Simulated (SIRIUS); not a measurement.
# Te2Pd (Merenskyite) (P-3m1) in SIRIUS: reference runs

Reference runs on Te2Pd (Merenskyite): the cell as given.

Program: SIRIUS 7.12.0. These are calculated values, not measurements. Logs are shortened: lines on timing, memory, paths and dates and some standing lists are left out, and cuts for length are marked. The log counts tension as positive stress, the text compression.

## Step 1: The structure

It takes space group P-3m1 (No. 164, trigonal). The conventional cell has a = 4.037 Å, b = 4.037 Å, c = 5.126 Å, α = 90.00°, β = 90.00°, γ = 120.00°. Te (site symmetry 3m) is surrounded by 3 Pd at 2.66 Å. Pd (site symmetry -3m) is surrounded by 6 Te at 2.66 Å.

## Step 2: Single point, PBEsol

sirius.json reads:

```json
{
  "control": {
    "processing_unit": "cpu",
    "verbosity": 2,
    "num_bands_to_print": 35,
    "print_forces": true,
    "print_stress": true
  },
  "parameters": {
    "electronic_structure_method": "pseudopotential",
    "xc_functionals": ["XC_GGA_X_PBE_SOL", "XC_GGA_C_PBE_SOL"],
    "gk_cutoff": 9.1,
    "pw_cutoff": 18.2,
    "ngridk": [8, 8, 5],
    "shiftk": [0, 0, 0],
    "smearing": "fermi_dirac",
    "smearing_width": 0.0018374661,
    "num_bands": 35,
    "num_mag_dims": 0,
    "num_dft_iter": 100,
    "energy_tol": 1e-08,
    "density_tol": 1e-06
  },
  "iterative_solver": {
    "type": "davidson",
    "min_tolerance": 1e-10
  },
  "mixer": {
    "type": "anderson",
    "beta": 0.7,
    "max_history": 8
  },
  "settings": {
    "tol_ne": 1e-10,
    "pseudo_grid_cutoff": 6.5
  },
  "unit_cell": {
    "lattice_vectors": [
      [7.627879502052, 0.0, 0.0],
      [-3.813939751026, 6.605937425829, 0.0],
      [0.0, 0.0, 9.687114060057]
    ],
    "atom_coordinate_units": "lattice",
    "atom_types": ["Te", "Pd"],
    "atom_files": {
      "Pd": "Pd.json",
      "Te": "Te.json"
    },
    "atoms": {
      "Te": [
        [0.6666666667, 0.3333333333, 0.75],
        [0.3333333333, 0.6666666667, 0.25]
      ],
      "Pd": [
        [0.0, 0.0, 0.0]
      ]
    }
  }
}
```

Potentials or basis: PseudoDojo 0.4.1 PBEsol standard (scalar relativistic).

The run is started by

```bash
$ upf_to_json Pd.upf
$ upf_to_json Te.upf
$ OMP_NUM_THREADS=1 sirius.scf --input=sirius.json --output=out.json --task=0
```

Standard output:

```text
[info] SIRIUS version : 7.12.0
[info] number of MPI ranks           : 1
[info] MPI grid                      : 1 1
[info] maximum number of OMP threads : 1
[fft] FFT context for density and potential
[fft] =====================================
[fft]   comm size                             : 1
[fft]   plane wave cutoff                     : 18.2
[fft]   grid size                             : 48 48 60   total : 138240
[fft]   grid limits                           : -23 24   -23 24   -29 30
[fft]   number of G-vectors within the cutoff : 24863
[fft]   local number of G-vectors             : 24863
[fft]   number of G-shells                    : 2480
[fft] FFT context for coarse grid
[fft] =====================================
[fft]   comm size                             : 1
[fft]   plane wave cutoff                     : 18.2
[fft]   grid size                             : 48 48 60   total : 138240
[fft]   grid limits                           : -23 24   -23 24   -29 30
[fft]   number of G-vectors within the cutoff : 24863
[fft]   local number of G-vectors             : 24863
[fft]   number of G-shells                    : 2480
[unit cell] lattice vectors
[unit cell]   a1 :       7.6278795021      0.0000000000      0.0000000000
[unit cell]   a2 :      -3.8139397510      6.6059374258      0.0000000000
[unit cell]   a3 :       0.0000000000      0.0000000000      9.6871140601
[unit cell] reciprocal lattice vectors
[unit cell]   b1 :       0.8237132358      0.4755710584     -0.0000000000
[unit cell]   b2 :       0.0000000000      0.9511421169      0.0000000000
[unit cell]   b3 :       0.0000000000     -0.0000000000      0.6486127105
[unit cell] unit cell volume :       488.12684499 [a.u.^3]
[unit cell] 1/sqrt(omega)    :         0.04526199
[unit cell] MT volume        :         0.00000000 ( 0.00%)
[unit cell] IT volume        :       488.12684499 (100.00%)
[unit cell] number of atom types : 2
[unit cell] type id : 0 symbol : Te mt_radius :  12.930000 num_atoms : 2
[unit cell] type id : 1 symbol : Pd mt_radius :  12.370000 num_atoms : 1
[unit cell] total number of atoms : 3
[unit cell] number of symmetry classes : 2
[unit cell] number of PAW atoms : 0
[unit cell] atom id  type id  class id             position                      vector_field
[unit cell] ------------------------------------------------------------------------------------------
[unit cell]      0        0        0      0.66667   0.33333   0.75000      0.00000   0.00000   0.00000
[unit cell]      1        0        0      0.33333   0.66667   0.25000      0.00000   0.00000   0.00000
[unit cell]      2        1        1      0.00000   0.00000   0.00000      0.00000   0.00000   0.00000
[unit cell] atom id         position (Cartesian, a.u.)
[unit cell] ---------------------------------------------
[unit cell]      0       3.813940    2.201979    7.265336
[unit cell]      1      -0.000000    4.403958    2.421779
[unit cell]      2       0.000000    0.000000    0.000000
[unit cell] class id : 0 atom id : 0 1
[unit cell] class id : 1 atom id : 2
[unit cell] minimum bond length:     5.025919
[unit cell] total number of pseudo wave-functions: 27
[sym] space group number   : 164
[sym] international symbol : P-3m1
[sym] Hall symbol          : -P 3 2"
[sym] space group transformation matrix :
[sym]   1.0000  0.0000  0.0000
[... 304 lines left out ...]
[diagonalize] ik:    4   -2.647842   -1.391760   -1.391687   -1.386993   -0.884872   -0.884735   -0.884644   -0.884513   -0.884163   -0.883956   -0.883649   -0.883569   -0.883468   -0.883394    0.046262    0.066042    0.265791    0.310608    0.321236    0.358260    0.359389    0.362995    0.367104    0.376534    0.395060    0.492043    0.574529    0.622893    0.701177    0.716479    0.720973    0.883601    0.896446    0.906241    0.993115
[diagonalize] ...
[diagonalize] ik:   35   -2.647842   -1.391752   -1.391695   -1.386994   -0.884760   -0.884733   -0.884595   -0.884312   -0.884232   -0.884223   -0.883622   -0.883552   -0.883502   -0.883431    0.057605    0.061345    0.255431    0.281893    0.313220    0.338153    0.349739    0.362742    0.368332    0.396966    0.437272    0.517657    0.566858    0.669716    0.686066    0.759651    0.802379    0.808077    0.847034    0.881206    0.923176
[diagonalize] ik:   36   -2.647842   -1.391752   -1.391695   -1.386994   -0.884781   -0.884717   -0.884615   -0.884314   -0.884260   -0.884167   -0.883606   -0.883571   -0.883515   -0.883414    0.052103    0.067896    0.251257    0.280158    0.308034    0.347120    0.354574    0.362410    0.370648    0.391968    0.441203    0.525575    0.551423    0.664077    0.680410    0.776930    0.798647    0.821156    0.849359    0.876426    0.904377
[diagonalize] ik:   37   -2.647843   -1.391729   -1.391685   -1.386995   -0.884760   -0.884692   -0.884625   -0.884355   -0.884294   -0.884206   -0.883589   -0.883558   -0.883546   -0.883406    0.037818    0.064065    0.263886    0.285592    0.307655    0.338421    0.351514    0.372574    0.410675    0.413117    0.450318    0.505493    0.546060    0.656519    0.693841    0.753304    0.777889    0.812358    0.827058    0.854444    0.901477
[diagonalize] ik:   38   -2.647842   -1.391742   -1.391705   -1.386994   -0.884763   -0.884724   -0.884620   -0.884288   -0.884263   -0.884180   -0.883590   -0.883562   -0.883539   -0.883432    0.053431    0.065478    0.268818    0.272378    0.317095    0.330750    0.347247    0.362112    0.378879    0.395569    0.409878    0.535083    0.571100    0.709676    0.715419    0.748667    0.768761    0.801313    0.814884    0.839726    0.907585
[diagonalize] ik:   39   -2.647842   -1.391743   -1.391717   -1.386993   -0.884754   -0.884743   -0.884631   -0.884276   -0.884203   -0.884184   -0.883603   -0.883553   -0.883543   -0.883441    0.061325    0.065564    0.265311    0.276486    0.309575    0.333140    0.346151    0.358708    0.365498    0.388205    0.398988    0.552104    0.571959    0.716219    0.728026    0.767355    0.776437    0.803090    0.822378    0.841581    0.889732
[find] Charges and magnetic moments
[find] --------------------------------------------------------------------------------
[find] total charge          : 50.000000
[find] Energy
[find] --------------------------------------------------------------------------------
[find] valence_eval_sum               :     -24.73774140
[find] <rho|V^{XC}>                   :     -47.57118930
[find] <rho|E^{XC}>                   :     -69.32599213
[find] <mag|B^{XC}>                   :       0.00000000
[find] <rho|V^{H}>                    :     179.01285229
[find] one-electron contribution      :    -156.17940439 (Ha),    -312.35880878 (Ry)
[find] hartree contribution           :      89.50642615
[find] xc contribution                :     -69.32599213
[find] ewald contribution             :    -208.25771488
[find] PAW contribution               :       0.00000000
[find] smearing (-TS)                 :      -0.00055186
[find] SCF correction                 :      -0.00000166
[find] Total energy                   :    -344.25668692 (Ha),    -688.51337385 (Ry)
[find] Free energy (E-TS)             :    -344.25723878 (Ha),    -688.51447756 (Ry)
[find] band gap (eV)                  :       0.00000000
[find] Efermi                         :       0.48762024
[find] iteration : 13, RMS (target) : 8.2195e-07 (1.0000e-06) , energy difference (target) : -1.0693e-09 (1.0000e-08)
[find] bands are converged : false
[find] iterative solver converged : false
[find] converged after 14 SCF iterations!
[find] Charges and magnetic moments
[find] --------------------------------------------------------------------------------
[find] total charge          : 50.000000
[find] Energy
[find] --------------------------------------------------------------------------------
[find] valence_eval_sum               :     -24.73774140
[find] <rho|V^{XC}>                   :     -47.57118930
[find] <rho|E^{XC}>                   :     -69.32599213
[find] <mag|B^{XC}>                   :       0.00000000
[find] <rho|V^{H}>                    :     179.01285229
[find] one-electron contribution      :    -156.17940439 (Ha),    -312.35880878 (Ry)
[find] hartree contribution           :      89.50642615
[find] xc contribution                :     -69.32599213
[find] ewald contribution             :    -208.25771488
[find] PAW contribution               :       0.00000000
[find] smearing (-TS)                 :      -0.00055186
[find] SCF correction                 :      -0.00000166
[find] Total energy                   :    -344.25668692 (Ha),    -688.51337385 (Ry)
[find] Free energy (E-TS)             :    -344.25723878 (Ha),    -688.51447756 (Ry)
[find] band gap (eV)                  :       0.00000000
[find] Efermi                         :       0.48762024
[ground_state] === stress tensor components [kbar] ===
[ground_state] === stress_kin ===
[ground_state] -64018.761607    0.000000   -0.000000
[ground_state]     0.000000-64018.761606    0.000000
[ground_state]    -0.000000    0.000000-64164.681715
[ground_state] === stress_har ===
[ground_state] -23364.794064    0.000000    0.000000
[ground_state]     0.000000-23364.794064    0.000000
[ground_state]     0.000000    0.000000-7218.881533
[ground_state] === stress_ewald ===
[ground_state] 34772.287006    0.000000   -0.000000
[ground_state]     0.00000034772.287005    0.000000
[ground_state]    -0.000000    0.00000055979.206756
[ground_state] === stress_vloc ===
[ground_state] 19602.828776    0.000000    0.000000
[ground_state]     0.00000019602.828776    0.000000
[ground_state]     0.000000    0.000000-17663.148333
[ground_state] === stress_xc ===
[ground_state] -12936.039290    0.000000    0.000000
[ground_state]     0.000000-12936.039290   -0.000000
[ground_state]     0.000000   -0.000000-12933.467733
[ground_state] === stress_core ===
[ground_state] 22260.775563    0.000000    0.000000
[ground_state]     0.00000022260.775563   -0.000000
[ground_state]     0.000000   -0.00000022260.931277
[ground_state] === stress_nonloc ===
[ground_state] 23652.097305    0.000000    0.000000
[ground_state]     0.00000023652.097304   -0.000000
[ground_state]     0.000000   -0.00000023717.733738
[ground_state] === stress_us_nl ===
[ground_state] 23652.097305    0.000000    0.000000
[ground_state]     0.00000023652.097304   -0.000000
[ground_state]     0.000000   -0.00000023717.733738
[ground_state] === stress_total ===
[ground_state]   -31.606311    0.000000    0.000000
[ground_state]     0.000000  -31.606311   -0.000000
[ground_state]     0.000000   -0.000000  -22.307542
[ground_state] ==== total Forces in Ha/bohr =====
[ground_state] atom:    0, force:       0.0000000      0.0000000     -0.0149962
[ground_state] atom:    1, force:      -0.0000000      0.0000000      0.0149962
[ground_state] atom:    2, force:       0.0000000      0.0000000      0.0000000
[ground_state] ==== ultrasoft contribution from Qij =====
[ground_state] atom:    0, force:       0.0000000      0.0000000      0.0000000
[ground_state] atom:    1, force:       0.0000000      0.0000000      0.0000000
[ground_state] atom:    2, force:       0.0000000      0.0000000      0.0000000
[ground_state] ==== non-local contribution from Beta-projector =====
[ground_state] atom:    0, force:       0.0000000      0.0000000      0.1632381
[ground_state] atom:    1, force:      -0.0000000      0.0000000     -0.1632381
[ground_state] atom:    2, force:       0.0000000      0.0000000      0.0000000
[ground_state] ==== contribution from local potential =====
[ground_state] atom:    0, force:       0.0000000      0.0000000      9.7723987
[ground_state] atom:    1, force:      -0.0000000      0.0000000     -9.7723987
[ground_state] atom:    2, force:       0.0000000      0.0000000      0.0000000
[ground_state] ==== contribution from core density =====
[ground_state] atom:    0, force:      -0.0000000     -0.0000000     -0.0026295
[ground_state] atom:    1, force:       0.0000000      0.0000000      0.0026295
[ground_state] atom:    2, force:       0.0000000      0.0000000      0.0000000
[ground_state] ==== Ewald forces from ions =====
[ground_state] atom:    0, force:      -0.0000000      0.0000000     -9.9480035
[ground_state] atom:    1, force:       0.0000000      0.0000000      9.9480035
[ground_state] atom:    2, force:       0.0000000      0.0000000      0.0000000
[~DFT_ground_state] local op. applied: 43449
[~DFT_ground_state] evp. work count: 5041.82
[~DFT_ground_state] number of iterative solver steps: 1692
```

Run time: 1.7 min. Hardware: 1 thread of Intel Xeon 6975P-C (Granite Rapids), shared host; peak memory 0.74 GiB.

What came out:

| Item | Value |
| --- | --- |
| Free energy | -9367.7167 eV |
| Pressure | 2.9 GPa |
| Largest force | 0.771 eV/Å |
| Band gap on the k mesh | none (metal or under the smearing width) |

Forces on the atoms (eV/Å):
```
Te   0.000  0.000 -0.771
Te   0.000  0.000  0.771
Pd   0.000  0.000  0.000
```

Stress tensor (GPa, compression positive):
```
3.16 0.00 0.00
0.00 3.16 0.00
0.00 0.00 2.23
```

Caveat: this set's palladium file may shift the pressure by some GPa; the cell's inner coordinates are idealised or old, which leaves forces on the atoms. The run has no spin-orbit coupling, so splittings on Te are missing.
